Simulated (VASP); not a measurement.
# AgAu: equation of state with PBEsol

The system is AgAu.

```
CELL_PARAMETERS angstrom
1.45759 0.84154 4.73064
-1.45759 0.84154 4.73064
0.00000 -1.68308 4.73064
ATOMIC_POSITIONS crystal
Au 0.50000 0.50000 0.50000
Ag 0.00000 0.00000 0.00000
```

The cell comes from a database or a generator and needn't be the stable form of this composition.

```
Program                : VASP 6.6.1
Task                   : equation of state
Functional             : PBEsol
Potentials or basis    : VASP PAW PBE potentials, release 64 (Au, Ag)
Cutoff                 : 520 eV
k mesh                 : 11 × 11 × 11
Occupations            : fermi-dirac, width 0.05 eV
Spin                   : no spin polarisation
Ladder                 : free
Further INCAR settings : ALGO = Normal; EDIFF = 1e-07; NBANDS = 18
```

```
Equilibrium volume                        : 16.78 Å³/atom
Bulk modulus at fixed shape and positions : 146 GPa
Pressure derivative of the bulk modulus   : 5.8
```

Energy against volume, from the lowest point:
```tsv
volume (Å³/atom)	energy (meV/atom)
16.364	4.80
16.712	0.00
17.060	1.98
17.408	9.84
17.756	22.80
18.104	40.18
18.453	61.36
```

All runs of the series together: 10 min on 1 thread of AMD EPYC 9R45 96-Core Processor (Zen 5) (shared host).

Caveat: the cell was scaled at fixed shape and fractional positions, which overstates the stiffness of a crystal with free parameters, most of all of layers and chains; the PAW data sets were made with another functional, which shifts forces and pressure a little. Spin-orbit coupling is left out, which matters for the levels of Au.
